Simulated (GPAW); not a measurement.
# PrAg in GPAW: convergence with plane-wave cutoff (eV)

Crystal: PrAg.

```xyz
2
Lattice="3.7800 0.0000 0.0000 0.0000 3.7800 0.0000 0.0000 0.0000 3.7800" Properties=species:S:1:pos:R:3 pbc="T T T"
Pr    1.8900    1.8900    1.8900
Ag    0.0000    0.0000    0.0000
```

* Program: GPAW 26.7.0
* Task: convergence study
* Functional: PBE
* Potentials or basis: GPAW PAW data sets (gpaw-data 1.2.1)
* Cutoff: 300 eV
* Basis: pw
* k mesh: 5 × 5 × 5
* Occupations: fermi-dirac, width 0.05 eV
* Spin: collinear spin, ferromagnetic start
* Starting moments: [2.0, 0.0] μB

These are the settings of the first run; the series varies plane-wave cutoff (eV), with any setting tied to it.

Hardware: 1 thread of Arm Neoverse V2, with other jobs on the host.

```tsv
plane-wave cutoff (eV)	energy less the tightest run, at zero smearing (meV/atom)	pressure (GPa)	largest site moment (μB)	SCF cycles	CPU time (s)	peak memory (GiB)
300	182.24	-2.52	2.15	21	19	0.15
350	108.69	-2.71	2.16	21	27	0.16
400	51.32	-2.13	2.16	21	28	0.16
500	8.84	-0.88	2.17	21	28	0.18
600	6.03	-0.72	2.17	21	45	0.2
700	3.00	-0.76	2.17	21	48	0.21
800	1.12	-0.68	2.17	21	50	0.22
1000	0.56	-0.68	2.17	21	74	0.25
1200	0.00	-0.66	2.17	21	85	0.31
```

Against the tightest run, the energy stays within 1 meV/atom from 1000 on; the pressure stays within 0.1 GPa from 600 on; the largest site moment stays within 0.02 μB from 300 on. The tightest run that finished is the yardstick and may itself not be fully converged.

Caveat, for the tightest run too: one-centre terms of the f shell are cut off; the magnetic or orbital state may not be the lowest. The state reached can hang on the start; a lower one may exist.
